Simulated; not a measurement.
TiAl: the effect of functional

The system is TiAl.

```
Ti Al
1.0
     2.80873    0.00000    0.00000
    -1.40437    2.43243    0.00000
     0.00000    0.00000    4.58259
Ti Al
1 1
Cartesian
  0.0000 0.0000 0.0000
  0.0000 1.6216 2.2913
```

The cell comes from a database or a generator and needn't be the stable form of this composition.

The cell isn't the ideal one: volume scaled by 0.94.

Alike in all runs:

- Program: an electronic-structure code
- Task: single point
- Potentials or basis: all-electron LAPW, scalar-relativistic
- Cutoff: 235 eV (chosen from the basis error)
- Basis error allowed: 0.001 eV/atom
- k mesh: 11 × 11 × 6
- Occupations: fermi-dirac, width 0.05 eV
- Spin: no spin polarisation

```tsv
functional	pressure (GPa)
LDA	0.4
PBEsol	?
r2SCAN	6.6
```

Task: What does the run with functional PBEsol give?

Result: Pressure 4.2 GPa.

Wall times with 2 atoms in the input: PBEsol single point, 12 s; r2SCAN single point, 15 s; LDA single point, 18 s. They ran on one thread of Intel Xeon at 2.7 GHz. This isn't a like-for-like benchmark. The hosts were shared, so the times are rough. The program was a development build.
